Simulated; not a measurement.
# GaN (P6_3mc): a series of runs

One crystal, GaN, is run at these levels: rPW86-PBE; tasks: single point, equation of state.

All numbers are computed with an electronic-structure code; they aren't measurements. Logs are shortened: lines on timing, memory, paths and dates and some standing lists are left out, and cuts for length are marked.

### Step 1. The structure

Symmetry: P6_3mc, No. 186, hexagonal system. The conventional cell has a = 3.180 Å, b = 3.180 Å, c = 5.166 Å, α = 90.00°, β = 90.00°, γ = 120.00°. Ga (site symmetry 3m) is surrounded by 4 N at 1.94 to 1.95 Å. Around N (site symmetry 3m) lie 4 Ga at 1.94 to 1.95 Å.

### Step 2. Single point, rPW86-PBE, 10.63 Å³/atom (volume scaled by 0.94)

input.yaml reads:

```yaml
crystal:
  lattice:
    - [3.1150838257, 0.0, 0.0]
    - [-1.5575419129, 2.697741728, 0.0]
    - [0.0, 0.0, 5.0605418376]
  atoms:
    - { symbol: Ga, position: [0.6666666667, 0.3333333333, 0.5] }
    - { symbol: Ga, position: [0.3333333333, 0.6666666667, 0.0] }
    - { symbol: "N", position: [0.6666666667, 0.3333333333, 0.875] }
    - { symbol: "N", position: [0.3333333333, 0.6666666667, 0.375] }
hamiltonian:
  xc: { exchange: rpw86, correlation: pbe }
  pseudopotentials: { kind: paw }
kpoints:
  mp_grid: { grid: [10, 10, 5] }
scf:
  occupations: { method: fermi_dirac, width: 0.05 }
output:
  forces: true
  stress: true
  eigenvalues: true
  write_density: true
  write_potential: true
  elf: true
  volumetric_format: npy
```

Potentials or basis: built-in PAW.

The run is started by

```bash
$ dft run input.yaml --threads 2 --pin off --max-ram 5120MiB --backend cpu --events-out ev --progress --plain --runs-dir out
```

Log:

```text
Warning: RAYON_NUM_THREADS=2 ignored (pool sized by the plan → 2); use --threads N
Engine: dft, x86_64-unknown-linux-gnu
Pseudopotentials: kind: paw
Pseudopotential: Ga, paw, valence charge 13, recommended cutoff 420 eV (normal), Ga.paw
Pseudopotential: N, paw, valence charge 5, recommended cutoff 420 eV (normal), N.paw
Functional definition: unnamed
  exchange = rpw86_x
  correlation = pbe_c
Crystal: 4 atoms, lattice volume = 42.527 Å³
Basis set: ecut = 420 eV, 833 PW (Γ), exchange–correlation on 48×48×72 points (8 copies of the dense FFT grid, shifted against one another)
Bands: 22, of which v1, the nominal top of the filled ones, is band 18 counted from 1 (17 counted from 0)
Symmetry: 12 space group operations
Space group: P63mc (ITA 186), of the structure as read, at distance tolerance 3.5e-5 Å
k-points: 42 of 500 (time reversal used)
Non-local potential: Ga, projectors of the file, l = 0: 2, l = 1: 2, l = 2: 3, l = 3: 1
Non-local potential: N, projectors of the file, l = 0: 2, l = 1: 2, l = 2: 1
PAW form: soft (Blöchl's): semilocal exchange-correlation on the pseudo side does not see the compensation charge
PAW frozen core: Ga, regenerated for the run's functional, and the local potential with it (the file was generated under x = pbe(κ = 0.804, μ = 0.2195149727645171), c = pbe(β = 0.06672455060314922))
PAW frozen core: N, regenerated for the run's functional, and the local potential with it (the file was generated under x = pbe(κ = 0.804, μ = 0.2195149727645171), c = pbe(β = 0.06672455060314922))
PAW one-centre angular grid: Ga, 590 points (default); XC on 64 Gauss nodes
PAW one-centre angular grid: N, 110 points (default); XC on 64 Gauss nodes
Initial density: superposition of atomic densities (neutral atoms: chi_scale 0, normalization atom), corrected by the library's trained network
Initial wavefunctions: pseudopotential atomic-orbital guess
Functional: x = rpw86, c = pbe(β = 0.06672455060314922)
SCF iter   1: F=—  HF=-8405.279897 eV  |F-HF|=—  |Δ(HF+E_count)|=         —  Δρ=1.74e-2  dr2=1.03e-1  ethr=1.77e-3  ⟨swp⟩=5.1  Hψ=3741  notcnv=0
preconditioner: auto → Resta (q_TF=auto, 2.654 Å⁻¹)  ε∞=5.0  [insulator: Δε(μ)=2.503 eV  Ē_g=17.028 eV  σ=0.050 eV  W_gap=1.00  n_scr=22 (ndim 8)  ℏωp=34.2 eV  f_vac=0.004  D(μ)=0.00/eV (n_scr^D=0)  ε∞_Penn≈5.0]
SCF iter   2: F=—  HF=-8405.243198 eV  |F-HF|=—  |Δ(HF+E_count)|=   3.67e-2  Δρ=2.44e-3  dr2=3.00e-3  ethr=2.87e-4  ⟨swp⟩=2.1  Hψ=1993  notcnv=0
SCF iter   3: F=—  HF=-8405.241907 eV  |F-HF|=—  |Δ(HF+E_count)|=   1.29e-3  Δρ=1.58e-3  dr2=9.02e-4  ethr=8.35e-6  ⟨swp⟩=2.0  Hψ=1406  notcnv=0
SCF iter   4: F=—  HF=-8405.241745 eV  |F-HF|=—  |Δ(HF+E_count)|=   1.62e-4  Δρ=8.40e-4  dr2=3.53e-4  ethr=2.51e-6  ⟨swp⟩=2.0  Hψ=1346  notcnv=0
SCF iter   5: F=—  HF=-8405.241654 eV  |F-HF|=—  |Δ(HF+E_count)|=   9.08e-5  Δρ=1.72e-4  dr2=1.62e-5  ethr=9.80e-7  ⟨swp⟩=2.5  Hψ=1574  notcnv=0
SCF iter   6: F=—  HF=-8405.241482 eV  |F-HF|=—  |Δ(HF+E_count)|=   1.72e-4  Δρ=3.96e-5  dr2=4.67e-7  ethr=4.51e-8  ⟨swp⟩=2.0  Hψ=1663  notcnv=0
SCF iter   7: F=-8405.241483 eV  HF=-8405.241483 eV  |F-HF|=7.81e-9  |Δ(HF+E_count)|=   2.45e-7  Δρ=5.56e-6  dr2=9.29e-9  ethr=2.78e-10  ⟨swp⟩=9.0  Hψ=6621  notcnv=0
SCF 1 converged in 7 iterations: F = -8405.241483 eV  dr2 = 9.29e-9
SCF converged after 7 iterations
Free energy (F): -8405.241483 eV
Harris-Foulkes:  -8405.241483 eV  (|F-HF|=7.81e-9)
Internal energy: -8405.241483 eV  (E = F + TS)
E sigma→0 (E₀):  -8405.241483 eV
Fermi energy:    12.174947 eV
--- Per-component energies (eV) ---
  E_band       = 29.323301
  E_kinetic    = 503.384558
  E_local      = -3784.368892  (includes V_loc(G=0)·N_el)
  E_nonlocal   = 943.040204
  E_hartree    = 1757.856456
  E_xc         = -263.185776
  E_vxc        = -272.090466  (∫ρ·V_xc dr)
  E_paw        = -4309.868077  (= ΣΔE_a)
  E_vpaw       = -876.353803  (= ΣTr[D̂ρ^β])
  E_aug_tail   = -0.000112  (compensation charges beyond the density's cutoff)
  E_ewald      = -3250.175457
  E_core_change = -1.924387  (= ΣΔE_core)
  E_smearing   = -0.000000  (= −TS)
  E_closure    = 0.000000  (closes the sum)
  Σ components = -8405.241483   (vs F -8405.241483, Δ=0.00e0)
--- Forces (eV/Å), atoms counted from 1 ---
  atom   1  Ga     0.00000000     0.00000000    -0.14862622
  atom   2  Ga    -0.00000000    -0.00000000    -0.14862622
  atom   3  N      0.00000000     0.00000000     0.14858566
  atom   4  N     -0.00000000    -0.00000000     0.14858566
  max |Σ_I F_I| component: 8.11e-5 eV/Å
--- Stress (GPa, compression-positive) ---
       27.242517       0.000000       0.000000
        0.000000      27.242517       0.000000
        0.000000      -0.000000      30.450866
  P = ⅓ Tr σ = 28.3120 GPa (283.120 kbar)
--- Band table (eV; the first three rows and the last of 42) ---
  k-point 0: bands = ["-5.6384", "-4.5362", "-2.6694", "-2.6446", "-2.6446", "-2.5670", "-2.5670", "-2.3371", "-2.3371", "-2.2172", "-2.2172", "-0.9379", "3.4268", "9.8012", "9.8012", "10.8709", "10.9366", "10.9366", "13.3447", "15.6484", "20.5973", "21.2415"]
  k-point 1: bands = ["-5.5090", "-4.5984", "-2.6418", "-2.6418", "-2.6396", "-2.5787", "-2.5787", "-2.3214", "-2.3214", "-2.2247", "-2.2247", "-1.3900", "4.2374", "9.8348", "9.9049", "9.9049", "10.8236", "10.8236", "14.1744", "15.7231", "20.3243", "21.2916"]
  k-point 2: bands = ["-5.1779", "-4.8167", "-2.6294", "-2.6294", "-2.6050", "-2.6050", "-2.4942", "-2.2850", "-2.2850", "-2.2483", "-2.2483", "-2.0874", "5.9882", "7.9791", "10.1809", "10.1809", "10.5319", "10.5319", "15.2910", "15.7782", "19.8753", "20.1295"]
  k-point 41: bands = ["-4.3556", "-4.3328", "-2.5374", "-2.5117", "-2.4942", "-2.4301", "-2.3270", "-2.3255", "-2.2797", "-2.2681", "-0.6047", "-0.4675", "4.4440", "4.5918", "6.2464", "7.0375", "8.9958", "9.3048", "17.5694", "17.7089", "18.6628", "19.1261"]
```

rho_z.tsv:

```text
# z_ang	rho[e/angstrom^3]
# format = dft-planar-average/11
# lattice	3.115083826	0.000000000	0.000000000
# lattice	-1.557541913	2.697741728	0.000000000
# lattice	0.000000000	0.000000000	5.060541838
# sites	4
# site	31	1.557541913	0.899247243	2.530270919
# site	31	-0.000000000	1.798494485	0.000000000
# site	7	1.557541913	0.899247243	4.427974108
# site	7	-0.000000000	1.798494485	1.897703189
0.000000	2.291544e0
0.140571	1.861100e0
0.281141	1.120132e0
0.421712	5.775794e-1
0.562282	3.208438e-1
0.702853	2.212383e-1
[... 28 lines left out ...]
4.779401	1.495092e0
4.919971	2.052875e0
```

Run time: 2.1 s. Hardware: 2 threads of Intel Xeon Platinum 8559C (Emerald Rapids), shared host; peak memory 0.48 GiB.

What came out:

```
Free energy            : -8405.2415 eV
Pressure               : 28.3 GPa
Largest force          : 0.149 eV/Å
Band gap on the k mesh : 2.41 eV, direct
```

Caveat: odd divisions of the mesh miss points on the zone boundary, where band edges often lie, so the gap on the mesh can be too wide; the pressure holds a Pulay correction of +0.6 GPa for the finite cutoff; the PAW data sets come from PBE, with cores solved anew for the run's functional, which leaves a small shift of forces and pressure.

### Step 3. Single point, rPW86-PBE, 10.86 Å³/atom (volume scaled by 0.96)

input.yaml, as its differences from that of step 2:

```diff
@@ -2,5 +2,5 @@
   lattice:
-    - [3.1150838257, 0.0, 0.0]
-    - [-1.5575419129, 2.697741728, 0.0]
-    - [0.0, 0.0, 5.0605418376]
+    - [3.1370217585, 0.0, 0.0]
+    - [-1.5685108793, 2.7167405351, 0.0]
+    - [0.0, 0.0, 5.0961806304]
   atoms:
@@ -21,5 +21 @@
   eigenvalues: true
-  write_density: true
-  write_potential: true
-  elf: true
-  volumetric_format: npy
```

Potentials or basis: built-in PAW.

The run is started by

```bash
$ dft run input.yaml --threads 2 --pin off --max-ram 5120MiB --backend cpu --events-out ev --progress --plain --runs-dir out
```

Wall time 1.5 s (2 threads of Intel Xeon Platinum 8559C (Emerald Rapids), shared host); peak memory 0.48 GiB.

The run converged. Its results:

```yaml
Free_energy: -8405.3854 eV
Pressure: 22.7 GPa
Largest_force: 0.142 eV/Å
Band_gap_on_the_k_mesh: 2.26 eV, direct
```

Caveat: odd divisions of the mesh miss points on the zone boundary, where band edges often lie, so the gap on the mesh can be too wide; the pressure holds a Pulay correction of +0.6 GPa for the finite cutoff; the PAW data sets come from PBE, with cores solved anew for the run's functional, which leaves a small shift of forces and pressure.

### Step 4. Single point, rPW86-PBE, 11.08 Å³/atom (volume scaled by 0.98)

input.yaml, as its differences from that of step 3:

```diff
@@ -2,5 +2,5 @@
   lattice:
-    - [3.1370217585, 0.0, 0.0]
-    - [-1.5685108793, 2.7167405351, 0.0]
-    - [0.0, 0.0, 5.0961806304]
+    - [3.158657075, 0.0, 0.0]
+    - [-1.5793285375, 2.7354772688, 0.0]
+    - [0.0, 0.0, 5.1313278144]
   atoms:
@@ -21 +21,5 @@
   eigenvalues: true
+  write_density: true
+  write_potential: true
+  elf: true
+  volumetric_format: npy
```

The run is started by

```bash
$ dft run input.yaml --threads 2 --pin off --max-ram 5120MiB --backend cpu --events-out ev --progress --plain --runs-dir out
```

Run time: 1.9 s. Hardware: 2 threads of Intel Xeon Platinum 8559C (Emerald Rapids), shared host; peak memory 0.49 GiB.

It converged, with:

```
Free energy            : -8405.4992 eV
Pressure               : 17.7 GPa
Largest force          : 0.136 eV/Å
Band gap on the k mesh : 2.11 eV, direct
```

Caveat: odd divisions of the mesh miss points on the zone boundary, where band edges often lie, so the gap on the mesh can be too wide; the pressure holds a Pulay correction of +0.6 GPa for the finite cutoff; the PAW data sets come from PBE, with cores solved anew for the run's functional, which leaves a small shift of forces and pressure.

### Step 5. Single point, rPW86-PBE, 11.31 Å³/atom

input.yaml, as its differences from that of step 4:

```diff
@@ -2,5 +2,5 @@
   lattice:
-    - [3.158657075, 0.0, 0.0]
-    - [-1.5793285375, 2.7354772688, 0.0]
-    - [0.0, 0.0, 5.1313278144]
+    - [3.18, 0.0, 0.0]
+    - [-1.59, 2.753960784, 0.0]
+    - [0.0, 0.0, 5.166]
   atoms:
@@ -21,5 +21 @@
   eigenvalues: true
-  write_density: true
-  write_potential: true
-  elf: true
-  volumetric_format: npy
```

The run is started by

```bash
$ dft run input.yaml --threads 2 --pin off --max-ram 5120MiB --backend cpu --events-out ev --progress --plain --runs-dir out
```

Run time: 1.6 s. Hardware: 2 threads of Intel Xeon Platinum 8559C (Emerald Rapids), shared host; peak memory 0.48 GiB.

Results (log left out):

```yaml
Free_energy: -8405.5863 eV
Pressure: 13.2 GPa
Largest_force: 0.130 eV/Å
Band_gap_on_the_k_mesh: 1.97 eV, direct
```

Caveat: odd divisions of the mesh miss points on the zone boundary, where band edges often lie, so the gap on the mesh can be too wide; the pressure holds a Pulay correction of +0.6 GPa for the finite cutoff; the PAW data sets come from PBE, with cores solved anew for the run's functional, which leaves a small shift of forces and pressure.

### Step 6. Single point, rPW86-PBE, 11.54 Å³/atom (volume scaled by 1.02)

input.yaml, as its differences from that of step 5:

```diff
@@ -2,5 +2,5 @@
   lattice:
-    - [3.18, 0.0, 0.0]
-    - [-1.59, 2.753960784, 0.0]
-    - [0.0, 0.0, 5.166]
+    - [3.2010602164, 0.0, 0.0]
+    - [-1.6005301082, 2.7721994664, 0.0]
+    - [0.0, 0.0, 5.2002129176]
   atoms:
```

Potentials or basis: built-in PAW.

The run is started by

```bash
$ dft run input.yaml --threads 2 --pin off --max-ram 5120MiB --backend cpu --events-out ev --progress --plain --runs-dir out
```

Run time: 1.6 s. Hardware: 2 threads of Intel Xeon Platinum 8559C (Emerald Rapids), shared host; peak memory 0.48 GiB.

It converged, with:

```
Free energy            : -8405.6488 eV
Pressure               : 9.1 GPa
Largest force          : 0.124 eV/Å
Band gap on the k mesh : 1.83 eV, direct
```

Caveat: odd divisions of the mesh miss points on the zone boundary, where band edges often lie, so the gap on the mesh can be too wide; the pressure holds a Pulay correction of +0.5 GPa for the finite cutoff; the PAW data sets come from PBE, with cores solved anew for the run's functional, which leaves a small shift of forces and pressure.

### Step 7. Single point, rPW86-PBE, 11.76 Å³/atom (volume scaled by 1.04)

input.yaml, as its differences from that of step 6:

```diff
@@ -2,5 +2,5 @@
   lattice:
-    - [3.2010602164, 0.0, 0.0]
-    - [-1.6005301082, 2.7721994664, 0.0]
-    - [0.0, 0.0, 5.2002129176]
+    - [3.2218469041, 0.0, 0.0]
+    - [-1.6109234521, 2.7902012661, 0.0]
+    - [0.0, 0.0, 5.2339814801]
   atoms:
```

The run is started by

```bash
$ dft run input.yaml --threads 2 --pin off --max-ram 5120MiB --backend cpu --events-out ev --progress --plain --runs-dir out
```

Wall time 1.9 s (2 threads of Intel Xeon Platinum 8559C (Emerald Rapids), shared host); peak memory 0.48 GiB.

Results (log left out):

| Quantity | Value |
| --- | --- |
| Free energy | -8405.6894 eV |
| Pressure | 5.4 GPa |
| Largest force | 0.119 eV/Å |
| Band gap on the k mesh | 1.70 eV, direct |

Caveat: odd divisions of the mesh miss points on the zone boundary, where band edges often lie, so the gap on the mesh can be too wide; the pressure holds a Pulay correction of +0.5 GPa for the finite cutoff; the PAW data sets come from PBE, with cores solved anew for the run's functional, which leaves a small shift of forces and pressure.

### Step 8. Single point, rPW86-PBE, 11.99 Å³/atom (volume scaled by 1.06)

input.yaml, as its differences from that of step 7:

```diff
@@ -2,5 +2,5 @@
   lattice:
-    - [3.2218469041, 0.0, 0.0]
-    - [-1.6109234521, 2.7902012661, 0.0]
-    - [0.0, 0.0, 5.2339814801]
+    - [3.2423687753, 0.0, 0.0]
+    - [-1.6211843877, 2.8079737278, 0.0]
+    - [0.0, 0.0, 5.2673198406]
   atoms:
```

The run is started by

```bash
$ dft run input.yaml --threads 2 --pin off --max-ram 5120MiB --backend cpu --events-out ev --progress --plain --runs-dir out
```

Wall time 1.6 s (2 threads of Intel Xeon Platinum 8559C (Emerald Rapids), shared host); peak memory 0.48 GiB.

It converged, with:

```yaml
Free_energy: -8405.7102 eV
Pressure: 2.0 GPa
Largest_force: 0.114 eV/Å
Band_gap_on_the_k_mesh: 1.56 eV, direct
```

Caveat: odd divisions of the mesh miss points on the zone boundary, where band edges often lie, so the gap on the mesh can be too wide; the pressure holds a Pulay correction of +0.5 GPa for the finite cutoff; the PAW data sets come from PBE, with cores solved anew for the run's functional, which leaves a small shift of forces and pressure.

### Step 9. Equation of state, rPW86-PBE

Potentials or basis: built-in PAW.

This step only gathers the single runs of the series.

Results:

* Equilibrium volume: 12.14 Å³/atom (rough: see the caveat)
* Bulk modulus at fixed shape and positions: 159 GPa (rough)

Energy against volume, from the lowest point:
| volume (Å³/atom) | energy (meV/atom) |
| --- | --- |
| 10.632 | 117.17 |
| 10.858 | 81.20 |
| 11.084 | 52.73 |
| 11.310 | 30.97 |
| 11.537 | 15.34 |
| 11.763 | 5.20 |
| 11.989 | 0.00 |

Caveat: the potentials were made for another functional, which shifts forces and pressure; the minimum lies near or beyond the end of the volumes run; the cell was scaled at fixed shape and fractional positions, which overstates the stiffness of a crystal with free parameters, most of all of layers and chains.
